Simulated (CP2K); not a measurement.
# AlNi3 (Pm-3m) in CP2K: a run that goes wrong, beside a sound one

Two runs on AlNi3: the first has a flaw, the second is sound.

Program: CP2K 2026.2. These are calculated values, not measurements. Logs are shortened: lines on timing, memory, paths and dates and some standing lists are left out, and cuts for length are marked.

**1. The crystal as given**

Symmetry: Pm-3m, No. 221, cubic system. The conventional cell has a = 3.523 Å, b = 3.523 Å, c = 3.523 Å, α = 90.00°, β = 90.00°, γ = 90.00°. Ni (site symmetry 4/mmm) is surrounded by 8 Ni at 2.49 Å and 4 Al at 2.49 Å. Around Al (site symmetry m-3m) lie 12 Ni at 2.49 Å.

The cell is a database's computed one.

**2. A run with an altered input**

alni3_scf.inp

```
&GLOBAL
  PROJECT alni3_scf
  RUN_TYPE ENERGY_FORCE
  PRINT_LEVEL LOW
&END GLOBAL
&FORCE_EVAL
  METHOD QS
  STRESS_TENSOR ANALYTICAL
  &DFT
    BASIS_SET_FILE_NAME BASIS_MOLOPT
    BASIS_SET_FILE_NAME BASIS_MOLOPT_UZH
    POTENTIAL_FILE_NAME GTH_POTENTIALS
    UKS T
    MULTIPLICITY 4
    &MGRID
      CUTOFF 600
      REL_CUTOFF 2
      NGRIDS 5
    &END MGRID
    &QS
      METHOD GPW
      EPS_DEFAULT 1.0E-9
    &END QS
    &KPOINTS
      SCHEME MONKHORST-PACK 6 6 6
      GAMMA_CENTERED T
      SYMMETRY T
      SYMMETRY_BACKEND SPGLIB
    &END KPOINTS
    &SCF
      SCF_GUESS ATOMIC
      EPS_SCF 1.0E-6
      MAX_SCF 100
      ADDED_MOS 23 26
      CHOLESKY OFF
      EPS_EIGVAL 1.0E-7
      &DIAGONALIZATION ON
        ALGORITHM STANDARD
      &END DIAGONALIZATION
      &MIXING ON
        METHOD PULAY_MIXING
        ALPHA 0.4
        BETA 1.5
        NBUFFER 6
      &END MIXING
      &SMEAR ON
        METHOD FERMI_DIRAC
        ELECTRONIC_TEMPERATURE [K] 1160.452
      &END SMEAR
    &END SCF
    &XC
      &XC_FUNCTIONAL PBE
      &END XC_FUNCTIONAL
    &END XC
    &PRINT
      &KPOINTS ON
      &END KPOINTS
      &MULLIKEN ON
      &END MULLIKEN
      &MO ON
        ENERGIES T
        OCCUPATION_NUMBERS T
        &EACH
          QS_SCF 0
        &END EACH
        ADD_LAST NUMERIC
      &END MO
    &END PRINT
  &END DFT
  &SUBSYS
    &CELL
      ABC 3.5230547267 3.5230547267 3.5230547267
      ALPHA_BETA_GAMMA 90.0000000000 90.0000000000 90.0000000000
      PERIODIC XYZ
    &END CELL
    &COORD
      SCALED
      Ni  0.5000000000 0.5000000000 0.0000000000
      Ni  0.5000000000 0.0000000000 0.5000000000
      Ni  0.0000000000 0.5000000000 0.5000000000
      Al  0.0000000000 0.0000000000 0.0000000000
    &END COORD
    &KIND Ni
      BASIS_SET DZVP-MOLOPT-SR-GTH-q18
      POTENTIAL GTH-PBE-q18
      MAGNETIZATION 1.0
    &END KIND
    &KIND Al
      BASIS_SET DZVP-MOLOPT-PBE-GTH-q3
      POTENTIAL GTH-PBE-q3
      POTENTIAL_FILE_NAME POTENTIAL_UZH
    &END KIND
    &PRINT
      &ATOMIC_COORDINATES ON
      &END ATOMIC_COORDINATES
      &CELL ON
      &END CELL
    &END PRINT
  &END SUBSYS
  &PRINT
    &FORCES ON
    &END FORCES
    &STRESS_TENSOR ON
    &END STRESS_TENSOR
  &END PRINT
&END FORCE_EVAL
```

Potentials or basis: GTH_POTENTIALS Ni GTH-PBE-q18; POTENTIAL_UZH Al GTH-PBE-q3; DZVP-MOLOPT-SR-GTH, DZVP-MOLOPT-PBE-GTH basis.

On the command line:

```sh
$ OMP_NUM_THREADS=1 cp2k.psmp -i alni3_scf.inp -o alni3_scf.out
```

alni3_scf.out:

```text

 CP2K| version string:                                       CP2K version 2026.2
 CP2K| Input file name                                             alni3_scf.inp

 GLOBAL| Force Environment number                                              1
 GLOBAL| Basis set file name                                        BASIS_MOLOPT
 GLOBAL| Potential file name                                      GTH_POTENTIALS
 GLOBAL| MM Potential file name                                     MM_POTENTIAL
[... 1035 lines left out ...]
 STRESS|      x        5.99814962408E+07   6.91781807816E+05   6.58529840186E+05
 STRESS|      y        6.91781807816E+05   5.99813894578E+07   6.59722961248E+05
 STRESS|      z        6.58529840186E+05   6.59722961248E+05   5.99823222988E+07
 STRESS| 1/3 Trace                                             5.99817359991E+07
 STRESS| Determinant                                           2.15722587001E+23

 STRESS| Eigenvectors and eigenvalues of the analytical stress tensor [bar]
 STRESS|                        1                   2                   3
 STRESS| Eigenvalues   5.92896490740E+07   5.93336868944E+07   6.13218720290E+07
 STRESS|      x          -0.700504785877     -0.415444960827      0.580257295935
 STRESS|      y           0.713518087509     -0.392223836656      0.580562142028
 STRESS|      z          -0.013600873493      0.820710635049      0.571182168627
```

Run time: 73 s. Hardware: 1 thread of Arm Neoverse V1, shared host; peak memory 0.48 GiB.

The run converged. The input was made wrong on purpose: relative cutoff far too low (rel_cutoff_ry = 2). The program ran through all the same, so the numbers look like a result but aren't the crystal's properties.

**3. Single point, PBE, collinear spin, ferromagnetic start**

alni3_scf.inp: that of step 2 with these lines changed.

```diff
@@ -16,3 +16,3 @@
       CUTOFF 600
-      REL_CUTOFF 2
+      REL_CUTOFF 60
       NGRIDS 5
@@ -32,3 +32,3 @@
       EPS_SCF 1.0E-6
-      MAX_SCF 100
+      MAX_SCF 150
       ADDED_MOS 23 26
@@ -47,3 +47,3 @@
         METHOD FERMI_DIRAC
-        ELECTRONIC_TEMPERATURE [K] 1160.452
+        ELECTRONIC_TEMPERATURE [K] 580.226
       &END SMEAR
```

Potentials or basis: GTH_POTENTIALS Ni GTH-PBE-q18; POTENTIAL_UZH Al GTH-PBE-q3; DZVP-MOLOPT-SR-GTH, DZVP-MOLOPT-PBE-GTH basis.

On the command line:

```sh
$ OMP_NUM_THREADS=1 cp2k.psmp -i alni3_scf.inp -o alni3_scf.out
```

Wall time 1.8 min (1 thread of Arm Neoverse V1, shared host); peak memory 0.51 GiB.

Results (log left out):

- Free energy: -13879.4361 eV
- Pressure: 8.3 GPa
- Net moment: 0.74 μB per cell
- Absolute moment: 0.96 μB per cell
- Site moments: Ni +0.25; Al -0.02 μB
- Mulliken charges: Ni -0.77; Al +2.30 e

Caveat: Mulliken charges move with the basis; the basis of atomic orbitals isn't converged, which shifts pressures, moduli and gaps.
